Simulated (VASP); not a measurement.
A run of VASP 6.6.1 is set up as follows.

Contents of POSCAR:

```
BaO2
1.0
   -1.9008000000      1.9008000000      3.3893000000
    1.9008000000     -1.9008000000      3.3893000000
    1.9008000000      1.9008000000     -3.3893000000
Ba O
1 2
Direct
    0.0000000000      0.0000000000      0.0000000000
    0.6093000000      0.6093000000      0.0000000000
    0.3907000000      0.3907000000      0.0000000000
```

File INCAR.step1:

```
SYSTEM = BaO2
PREC = Accurate ; ENCUT = 520
EDIFF = 1E-5 ; ISMEAR = -1
SIGMA = 0.05 ; LREAL = .False.
LASPH = .True. ; NELM = 80
ALGO = Normal ; ISIF = 2
LWAVE = .True. ; LCHARG = .False.
NBANDS = 18 ; GGA = PE
```

The input INCAR.step2:

```
SYSTEM = BaO2
PREC = Accurate ; ENCUT = 520
EDIFF = 1E-6 ; ISMEAR = -1
SIGMA = 0.05 ; LREAL = .False.
LASPH = .True. ; NELM = 80
ALGO = Normal ; ISIF = 2
LWAVE = .False. ; LCHARG = .False.
GGA = PE ; LHFCALC = .True.
HFSCREEN = 0.2 ; PRECFOCK = Fast
NBANDS = 18 ; ISTART = 1
```

File KPOINTS:

```
Automatic mesh
0
Gamma
  5 5 5
  0 0 0
```

KPOINTS_OPT

```
path GXYSGZS1NPY1Z,XP
10
line-mode
reciprocal
 0.0000000000  0.0000000000  0.0000000000  G
 0.0000000000  0.0000000000  0.5000000000  X

 0.0000000000  0.0000000000  0.5000000000  X
-0.1572616499  0.1572616499  0.5000000000  Y

-0.1572616499  0.1572616499  0.5000000000  Y
-0.3286308249  0.3286308249  0.3286308249  S

-0.3286308249  0.3286308249  0.3286308249  S
 0.0000000000  0.0000000000  0.0000000000  G

 0.0000000000  0.0000000000  0.0000000000  G
 0.5000000000  0.5000000000 -0.5000000000  Z

 0.5000000000  0.5000000000 -0.5000000000  Z
 0.3286308249  0.6713691751 -0.3286308249  S1

 0.3286308249  0.6713691751 -0.3286308249  S1
 0.0000000000  0.5000000000  0.0000000000  N

 0.0000000000  0.5000000000  0.0000000000  N
 0.2500000000  0.2500000000  0.2500000000  P

 0.2500000000  0.2500000000  0.2500000000  P
 0.5000000000  0.5000000000 -0.1572616499  Y1

 0.5000000000  0.5000000000 -0.1572616499  Y1
 0.5000000000  0.5000000000 -0.5000000000  Z

 0.0000000000  0.0000000000  0.5000000000  X
 0.2500000000  0.2500000000  0.2500000000  P
```

Potentials or basis: VASP PAW PBE potentials, release 64 (Ba_sv, O).

Run with:

```bash
$ cat potpaw_PBE.64/Ba_sv/POTCAR potpaw_PBE.64/O/POTCAR > POTCAR
$ cp INCAR.step1 INCAR
$ mpirun -np 1 vasp_std > vasp.out
$ cp INCAR.step2 INCAR
$ mpirun -np 1 vasp_std > vasp.out
```

Question: Estimate the largest force.

Answer: 0.432 eV/Å.

Question: Estimate the band gap on the k mesh.

Answer: 3.90 eV, indirect (least direct gap 3.94 eV).

Question: Estimate the band gap along the path.

Answer: 3.75 eV, direct.

Forces on the atoms (eV/Å):
```
Ba   0.000  0.000  0.000
O    0.000  0.000 -0.432
O    0.000  0.000  0.432
```

Caveat: the k mesh is coarse (spacing up to 0.47 Å⁻¹), so the values aren't converged, least of all with exact exchange; the PAW data sets were made with another functional, which shifts forces and pressure a little; spin-orbit coupling is left out, which moves the levels of the heavy elements; the mesh misses the band edges, which the band path finds closer together.

Run time: the HSE06 band structure behind this (3 atoms in its input) needed 57 min (wall time) on one MPI rank of Intel Xeon 6975P-C (Granite Rapids). The host was shared with other jobs.
